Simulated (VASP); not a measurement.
# KNbO3 (P4mm) in VASP: notebook

The runs below take KNbO3 through phonons, elastic constants, with PBE.

Program: VASP 6.6.1. These are calculated values, not measurements. Logs are shortened: lines on timing, memory, paths and dates and some standing lists are left out, and cuts for length are marked.

### Step 1. Starting point

The structure is tetragonal, space group P4mm (No. 99). The conventional cell has a = 3.996 Å, b = 3.996 Å, c = 4.063 Å, α = 90.00°, β = 90.00°, γ = 90.00°. Around Nb (site symmetry 4mm) lie 5 O at 1.85 to 2.00 Å. K (site symmetry 4mm) is surrounded by 12 O at 2.79 to 2.91 Å. O (site symmetry 2mm) has 2 Nb at 2.00 Å as nearest neighbours. O (site symmetry 4mm) is surrounded by 1 Nb at 1.85 Å.

Measurements of this composition are mostly on another form, of space group No. 38.

### Step 2. Phonons, PBE

File POSCAR:

```
KNbO3
1.0
    3.9960000000      0.0000000000      0.0000000000
    0.0000000000      3.9960000000      0.0000000000
    0.0000000000      0.0000000000      4.0630000000
Nb K O
1 1 3
Direct
    0.5000000000      0.5000000000      0.5000000000
    0.0000000000      0.0000000000      0.0180000000
    0.0000000000      0.5000000000      0.5400000000
    0.5000000000      0.0000000000      0.5400000000
    0.5000000000      0.5000000000      0.0440000000
```

File INCAR.step1:

```
PREC = Accurate
ENCUT = 600
EDIFF = 1E-8
ISMEAR = 0
SIGMA = 0.02
LREAL = F
LASPH = T
NELM = 60
ALGO = Normal
ISIF = 3
LWAVE = F
LCHARG = F
GGA = PE
IBRION = 2
NSW = 40
EDIFFG = -0.002
```

File INCAR.step2:

```
PREC = Accurate
ENCUT = 600
EDIFF = 1E-8
ISMEAR = 0
SIGMA = 0.02
LREAL = F
LASPH = T
NELM = 60
ALGO = Normal
ISIF = 2
LWAVE = F
LCHARG = F
GGA = PE
IBRION = 8
NSW = 1
```

File KPOINTS:

```
Automatic mesh
0
Gamma
  5 5 5
```

Potentials or basis: VASP PAW PBE potentials, release 64 (Nb_sv, K_sv, O).

Command:

```
cat potpaw_PBE.64/Nb_sv/POTCAR potpaw_PBE.64/K_sv/POTCAR potpaw_PBE.64/O/POTCAR > POTCAR
cp INCAR.step1 INCAR
mpirun -np 1 vasp_std > vasp.out
cp CONTCAR POSCAR
cp INCAR.step2 INCAR
mpirun -np 1 vasp_std > vasp.out
```

OUTCAR:

```text
PREC = Accurate
   ENCUT = 600
   EDIFF = 1E-8
   ISMEAR = 0
   LREAL = F
   LASPH = T
   NELM = 60
   ISIF = 2
   GGA = PE
   IBRION = 8
   NSW = 1

 ion  position               nearest neighbor table
   1  0.500  0.500  0.492-   5 1.84   4 2.01   3 2.01   4 2.01   3 2.01   5 2.37
   2  0.000  0.000  0.010-   3 2.80   4 2.80   3 2.80   4 2.80   5 2.83   5 2.83   5 2.83   5 2.83

   3  0.000  0.500  0.542-   1 2.01   1 2.01   2 2.80   2 2.80
   4  0.500  0.000  0.542-   1 2.01   1 2.01   2 2.80   2 2.80
   5  0.500  0.500  0.055-   1 1.84   1 2.37   2 2.83   2 2.83   2 2.83   2 2.83

  LATTYP: Found a simple tetragonal cell.
 ALAT       =     3.9931035758
 C/A-ratio  =     1.0530386771

  Lattice vectors:

 A1 = (   3.9931035758,   0.0000000000,   0.0000000000)
 A2 = (   0.0000000000,   3.9931035758,   0.0000000000)
 A3 = (   0.0000000000,   0.0000000000,   4.2048925068)

Analysis of symmetry for initial positions (statically):
=====================================================================
 Subroutine PRICEL returns:
 Original cell was already a primitive cell.

 Routine SETGRP: Setting up the symmetry group for a
 simple tetragonal supercell.

 Subroutine GETGRP returns: Found  8 space group operations
 (whereof  8 operations were pure point group operations)
 out of a pool of 16 trial point group operations.

The static configuration has the point symmetry C_4v.

Analysis of symmetry for dynamics (positions and initial velocities):
=====================================================================
 Subroutine PRICEL returns:
 Original cell was already a primitive cell.

 Routine SETGRP: Setting up the symmetry group for a
[... 699 lines left out ...]
  free energy    TOTEN  =        -0.37750880 eV

  energy without entropy =       -0.37750880

------------------------ aborting loop because EDIFF is reached ----------------------------------------

 INTERNAL STRAIN TENSOR  FOR ION    5  DIRECTION 3   (eV/Angst):
 -----------------------------------------------------------------------------
     4.90225  0.00000  0.00000
     0.00000  4.90225  0.00000
     0.00000 -0.00000 44.74302

 INTERNAL STRAIN TENSOR FOR ION    5 for displacements in x,y,z  (eV/Angst):
          X           Y           Z          XY          YZ          ZX
  --------------------------------------------------------------------------------
  x     0.00000     0.00000     0.00000     0.00000     0.00000     2.59855
  y     0.00000     0.00000     0.00000     0.00000     2.78706     0.00000
  z     4.90225     4.90225    44.74302     0.00000     0.00000     0.00000

 SECOND DERIVATIVES (NOT SYMMETRIZED)
 ------------------------------------
               1X          1Y          1Z          2X          2Y          2Z          3X          3Y          3Z          4X          4Y          4Z          5X          5Y          5Z
  1X     0.275782    0.000000    0.000000    1.871834    0.000000    0.000000   -2.486604    0.000000    0.000000   -0.684856    0.000000    0.000000    1.023844    0.000000    0.000000
  1Y     0.000000    0.275782    0.000000    0.000000    1.871834    0.000000    0.000000   -0.684856    0.000000    0.000000   -2.486604    0.000000    0.000000    1.023844    0.000000
  1Z     0.000000    0.000000  -22.395251    0.000000    0.000000    2.523225   -0.000000    0.000000    2.722514    0.000000    0.000000    2.722514    0.000000    0.000000   14.426998
  2X     1.870987    0.000000    0.000000   -3.503299    0.000000    0.000000    0.635770    0.000000    0.000000    0.342096    0.000000    0.000000    0.654446    0.000000    0.000000
  2Y     0.000000    1.870987    0.000000    0.000000   -3.503299    0.000000    0.000000    0.342096    0.000000    0.000000    0.635770    0.000000    0.000000    0.654446    0.000000
  2Z    -0.000000    0.000000    2.515377    0.000000    0.000000   -3.314295   -0.000000    0.000000    0.249058   -0.000000    0.000000    0.249058    0.000000    0.000000    0.300802
  3X    -2.489770    0.000000    0.000000    0.635436    0.000000    0.000000   -7.425006    0.000000    0.000000    5.431743    0.000000    0.000000    3.847597    0.000000    0.000000
  3Y     0.000000   -0.725056    0.000000    0.000000    0.350894    0.000000    0.000000   -4.517237    0.000000    0.000000    5.444299    0.000000    0.000000   -0.552900    0.000000
  3Z     0.000000    0.000000    2.613552    0.000000    0.000000    0.247471    0.000000    0.000000   -5.212252    0.000000    0.000000   -0.901893    0.000000    0.000000    3.253123
  4X    -0.725056    0.000000    0.000000    0.350894    0.000000    0.000000    5.444299    0.000000    0.000000   -4.517237    0.000000    0.000000   -0.552900    0.000000    0.000000
  4Y     0.000000   -2.489770    0.000000    0.000000    0.635436    0.000000    0.000000    5.431743    0.000000    0.000000   -7.425006    0.000000    0.000000    3.847597    0.000000
  4Z     0.000000    0.000000    2.613552    0.000000    0.000000    0.247471    0.000000    0.000000   -0.901893    0.000000    0.000000   -5.212252    0.000000    0.000000    3.253123
  5X     0.992907    0.000000    0.000000    0.647620    0.000000    0.000000    3.853071    0.000000    0.000000   -0.535353    0.000000    0.000000   -4.958244    0.000000    0.000000
  5Y     0.000000    0.992907    0.000000    0.000000    0.647620    0.000000    0.000000   -0.535353    0.000000    0.000000    3.853071    0.000000    0.000000   -4.958244    0.000000
  5Z     0.000000    0.000000   14.298728    0.000000    0.000000    0.312601    0.000000    0.000000    3.262672    0.000000    0.000000    3.262672    0.000000   -0.000000  -21.136674

 Eigenvectors and eigenvalues of the dynamical matrix
 ----------------------------------------------------

   1 f  =   19.099940 THz   120.008461 2PiTHz  637.105414 cm-1    78.990968 meV
             X         Y         Z           dx          dy          dz
      1.996552  1.996552  2.069615     0.000000   -0.000000   -0.262421
      0.000000  0.000000  0.043676     0.000000   -0.000000    0.001807
      0.000000  1.996552  2.279739     0.000000    0.000000   -0.155910
      1.996552  0.000000  2.279739    -0.000000   -0.000000   -0.155910
      1.996552  1.996552  0.231664    -0.000000    0.000000    0.939423
[... 105 lines left out ...]
  15 f/i=    3.958188 THz    24.870029 2PiTHz  132.030940 cm-1    16.369743 meV
             X         Y         Z           dx          dy          dz
      1.996552  1.996552  2.069615    -0.013638    0.587066   -0.000000
      0.000000  0.000000  0.043676     0.001480   -0.063722    0.000000
      0.000000  1.996552  2.279739     0.012559   -0.538192   -0.000000
      1.996552  0.000000  2.279739     0.012502   -0.540642    0.000000
      1.996552  1.996552  0.231664     0.006094   -0.262317   -0.000000

--------------------------------------------------------------------------------------------------------

 ELASTIC MODULI CONTR FROM IONIC RELAXATION (kBar)
 Direction    XX          YY          ZZ          XY          YZ          ZX
 --------------------------------------------------------------------------------
 XX        -318.6428    109.8099    -81.0744      0.0000     -0.0000     -0.0000
 YY         109.8099   -318.6428    -81.0744      0.0000      0.0000      0.0000
 ZZ         -81.0744    -81.0744  -2626.6978      0.0000     -0.0000     -0.0000
 XY           0.0000      0.0000      0.0000      0.0000      0.0000      0.0000
 YZ          -0.0000      0.0000     -0.0000      0.0000    -36.1914      0.0000
 ZX          -0.0000      0.0000     -0.0000      0.0000      0.0000    -24.3617
 --------------------------------------------------------------------------------
```

It took 17 min on 1 thread of Intel Xeon Platinum 8488C (Sapphire Rapids), shared host; peak memory 0.4 GiB.

Results:

- Relaxed volume: 13.41 Å³/atom
- Relaxed cell: a = 3.993 Å, b = 3.993 Å, c = 4.205 Å, α = 90.00°, β = 90.00°, γ = 90.00°
- Space group after relaxing (to 0.05 Å): P4mm (No. 99)
- Highest phonon frequency at Γ, LO-TO splitting left out: 637 cm⁻¹
- Most unstable mode: 132i cm⁻¹

The path:
```
step  energy change (eV)  largest force (eV/Å)  pressure (GPa)  volume (Å³)
   1              0.0000                0.1685            3.05        64.88
   2              0.0054                0.6858           -3.32        67.22
   3             -0.0119                0.2730            0.04        65.92
   4             -0.0162                0.1489           -0.09        66.18
   5             -0.0191                0.0859           -0.17        66.61
   6             -0.0215                0.0908           -0.06        66.69
   7             -0.0217                0.1341           -0.02        66.72
   8             -0.0228                0.0607            0.30        66.76
   9             -0.0229                0.0707            0.47        66.78
  10             -0.0235                0.0593           -0.05        67.05
  11             -0.0235                0.0591           -0.07        67.06
  12             -0.0237                0.0489           -0.05        67.06
  13             -0.0239                0.0358           -0.02        67.04
  14             -0.0240                0.0296            0.10        67.03
  15             -0.0240                0.0135            0.07        67.03
  16             -0.0240                0.0086           -0.02        67.07
  17             -0.0240                0.0085           -0.02        67.07
  18             -0.0240                0.0055           -0.03        67.06
  19             -0.0240                0.0046           -0.03        67.06
  20             -0.0240                0.0021            0.02        67.04
  21             -0.0240                0.0023            0.01        67.04
  22             -0.0240                0.0018            0.01        67.05
```

Final structure:
```
CELL_PARAMETERS angstrom
3.99310 0.00000 0.00000
0.00000 3.99310 0.00000
0.00000 0.00000 4.20489
ATOMIC_POSITIONS crystal
Nb 0.50000 0.50000 0.49219
K 0.00000 0.00000 0.01039
O 0.00000 0.50000 0.54216
O 0.50000 0.00000 0.54216
O 0.50000 0.50000 0.05509
```

Phonon frequencies in cm⁻¹ (negative: imaginary):
```csv
q point,frequencies
"(0.000, 0.000, 0.000)",-132 -132 -2 1 1 171 176 176 271 272 272 341 472 472 637
```

Caveat: some modes are imaginary.

### Step 3. Elastic constants, PBE

POSCAR is that of step 2.

File INCAR.step1:

```
SYSTEM = KNbO3
PREC = Accurate
ENCUT = 600
EDIFF = 1E-8
ISMEAR = 0
SIGMA = 0.02
LREAL = .False.
LASPH = .True.
NELM = 60
ALGO = Normal
ISIF = 3
LWAVE = .False.
LCHARG = .False.
GGA = PE
IBRION = 2
NSW = 40
EDIFFG = -0.002
```

File INCAR.step2:

```
SYSTEM = KNbO3
PREC = Accurate
ENCUT = 600
EDIFF = 1E-8
ISMEAR = 0
SIGMA = 0.02
LREAL = .False.
LASPH = .True.
NELM = 60
ALGO = Normal
ISIF = 3
LWAVE = .False.
LCHARG = .False.
GGA = PE
IBRION = 6
NFREE = 2
POTIM = 0.015
NSW = 1
```

File KPOINTS:

```
regular mesh
0
Gamma
  5 5 5
  0 0 0
```

Potentials or basis: VASP PAW PBE potentials, release 64 (Nb_sv, K_sv, O).

Command:

```
cat potpaw_PBE.64/Nb_sv/POTCAR potpaw_PBE.64/K_sv/POTCAR potpaw_PBE.64/O/POTCAR > POTCAR
cp INCAR.step1 INCAR
mpirun -np 1 vasp_std > vasp.out
cp CONTCAR POSCAR
cp INCAR.step2 INCAR
mpirun -np 1 vasp_std > vasp.out
```

OUTCAR:

```text
SYSTEM = KNbO3
   PREC = Accurate
   ENCUT = 600
   EDIFF = 1E-8
   ISMEAR = 0
   LREAL = .False.
   LASPH = .True.
   NELM = 60
   ISIF = 3
   GGA = PE
   IBRION = 6
   NFREE = 2
   POTIM = 0.015
   NSW = 1

 ion  position               nearest neighbor table
   1  0.500  0.500  0.492-   5 1.84   4 2.01   3 2.01   4 2.01   3 2.01   5 2.37
   2  0.000  0.000  0.010-   3 2.80   4 2.80   3 2.80   4 2.80   5 2.83   5 2.83   5 2.83   5 2.83

   3  0.000  0.500  0.542-   1 2.01   1 2.01   2 2.80   2 2.80
   4  0.500  0.000  0.542-   1 2.01   1 2.01   2 2.80   2 2.80
   5  0.500  0.500  0.055-   1 1.84   1 2.37   2 2.83   2 2.83   2 2.83   2 2.83

  LATTYP: Found a simple tetragonal cell.
 ALAT       =     3.9931035758
 C/A-ratio  =     1.0530386771

  Lattice vectors:

 A1 = (   3.9931035758,   0.0000000000,   0.0000000000)
[... 938 lines left out ...]
  x     0.00000     0.00000     0.00000     0.00000     0.00000     2.71013
  y     0.00000     0.00000     0.00000     0.00000     2.71014     0.00000
  z     4.91155     4.91155    44.72929     0.00000     0.00000     0.00000

 Eigenvectors and eigenvalues of the dynamical matrix
 ----------------------------------------------------

   1 f  =   19.113345 THz   120.092686 2PiTHz  637.552553 cm-1    79.046407 meV
             X         Y         Z           dx          dy          dz
      1.996552  1.996552  2.069615     0.000000    0.000000   -0.261624
      0.000000  0.000000  0.043676     0.000000    0.000000    0.001904
      0.000000  1.996552  2.279739     0.000000   -0.000000   -0.155972
      1.996552  0.000000  2.279739    -0.000000    0.000000   -0.155972
      1.996552  1.996552  0.231664    -0.000000   -0.000000    0.939625
[... 105 lines left out ...]
  15 f/i=    3.882242 THz    24.392847 2PiTHz  129.497660 cm-1    16.055656 meV
             X         Y         Z           dx          dy          dz
      1.996552  1.996552  2.069615    -0.485878   -0.333891    0.000000
      0.000000  0.000000  0.043676     0.052127    0.035821    0.000000
      0.000000  1.996552  2.279739     0.444060    0.304506    0.000000
      1.996552  0.000000  2.279739     0.443116    0.305154   -0.000000
      1.996552  1.996552  0.231664     0.216575    0.148828   -0.000000

--------------------------------------------------------------------------------------------------------

 ELASTIC MODULI CONTR FROM IONIC RELAXATION (kBar)
 Direction    XX          YY          ZZ          XY          YZ          ZX
 --------------------------------------------------------------------------------
 XX        -320.0156    109.5537    -77.6732      0.0000      0.0000      0.0000
 YY         109.5537   -320.0156    -77.6732      0.0000     -0.0000     -0.0000
 ZZ         -77.6732    -77.6732  -2636.5882      0.0000     -0.0000     -0.0000
 XY           0.0000      0.0000      0.0000      0.0000      0.0000      0.0000
 YZ           0.0000     -0.0000     -0.0000      0.0000    -32.0654     -0.0000
 ZX           0.0000     -0.0000     -0.0000      0.0000     -0.0000    -32.0653
 --------------------------------------------------------------------------------

 TOTAL ELASTIC MODULI (kBar)
 Direction    XX          YY          ZZ          XY          YZ          ZX
 --------------------------------------------------------------------------------
 XX        3288.1350    814.9978    651.0394      0.0000      0.0000      0.0000
 YY         814.9978   3288.1350    651.0394      0.0000     -0.0000     -0.0000
 ZZ         651.0394    651.0394    731.1629      0.0000     -0.0000     -0.0000
 XY           0.0000      0.0000      0.0000    905.9830      0.0000      0.0000
 YZ           0.0000     -0.0000     -0.0000      0.0000    778.8389     -0.0000
 ZX           0.0000     -0.0000     -0.0000      0.0000     -0.0000    778.8389
 --------------------------------------------------------------------------------
```

It took 18 min on 1 thread of Intel Xeon Platinum 8488C (Sapphire Rapids), shared host; peak memory 0.31 GiB.

What came out:

- Relaxed volume: 13.41 Å³/atom
- Relaxed cell: a = 3.993 Å, b = 3.993 Å, c = 4.205 Å, α = 90.00°, β = 90.00°, γ = 90.00°
- Space group after relaxing (to 0.05 Å): P4mm (No. 99)
- Voigt bulk modulus: 128 GPa
- Highest phonon frequency at Γ, LO-TO splitting left out: 638 cm⁻¹
- Most unstable mode: 129i cm⁻¹

The path:
| step | energy change (eV) | largest force (eV/Å) | pressure (GPa) | volume (Å³) |
| --- | --- | --- | --- | --- |
| 1 | 0.0000 | 0.1685 | 3.05 | 64.88 |
| 2 | 0.0054 | 0.6858 | -3.32 | 67.22 |
| 3 | -0.0119 | 0.2730 | 0.04 | 65.92 |
| 4 | -0.0162 | 0.1489 | -0.09 | 66.18 |
| 5 | -0.0191 | 0.0859 | -0.17 | 66.61 |
| 6 | -0.0215 | 0.0908 | -0.06 | 66.69 |
| 7 | -0.0217 | 0.1341 | -0.02 | 66.72 |
| 8 | -0.0228 | 0.0607 | 0.30 | 66.76 |
| 9 | -0.0229 | 0.0707 | 0.47 | 66.78 |
| 10 | -0.0235 | 0.0593 | -0.05 | 67.05 |
| 11 | -0.0235 | 0.0591 | -0.07 | 67.06 |
| 12 | -0.0237 | 0.0489 | -0.05 | 67.06 |
| 13 | -0.0239 | 0.0358 | -0.02 | 67.04 |
| 14 | -0.0240 | 0.0296 | 0.10 | 67.03 |
| 15 | -0.0240 | 0.0135 | 0.07 | 67.03 |
| 16 | -0.0240 | 0.0086 | -0.02 | 67.07 |
| 17 | -0.0240 | 0.0085 | -0.02 | 67.07 |
| 18 | -0.0240 | 0.0055 | -0.03 | 67.06 |
| 19 | -0.0240 | 0.0046 | -0.03 | 67.06 |
| 20 | -0.0240 | 0.0021 | 0.02 | 67.04 |
| 21 | -0.0240 | 0.0023 | 0.01 | 67.04 |
| 22 | -0.0240 | 0.0018 | 0.01 | 67.05 |

Final structure:
```
CELL_PARAMETERS angstrom
3.99310 0.00000 0.00000
0.00000 3.99310 0.00000
0.00000 0.00000 4.20489
ATOMIC_POSITIONS crystal
Nb 0.50000 0.50000 0.49219
K 0.00000 0.00000 0.01039
O 0.00000 0.50000 0.54216
O 0.50000 0.00000 0.54216
O 0.50000 0.50000 0.05509
```

Phonon frequencies in cm⁻¹ (negative: imaginary):
```
              q point                                              frequencies
(0.000, 0.000, 0.000)  -129 -129 0 1 1 171 176 176 271 274 274 340 473 473 638
```

Elastic tensor in Voigt notation (GPa, in the Cartesian axes of the cell as first typed):
```
329  81  65   0   0   0
 81 329  65   0   0   0
 65  65  73   0   0   0
  0   0   0  78   0   0
  0   0   0   0  78   0
  0   0   0   0   0  91
```

Clamped-ion elastic tensor (GPa):
```
361  71  73   0   0   0
 71 361  73   0   0   0
 73  73 337   0   0   0
  0   0   0  81   0   0
  0   0   0   0  81   0
  0   0   0   0   0  91
```

Caveat: some modes are imaginary.
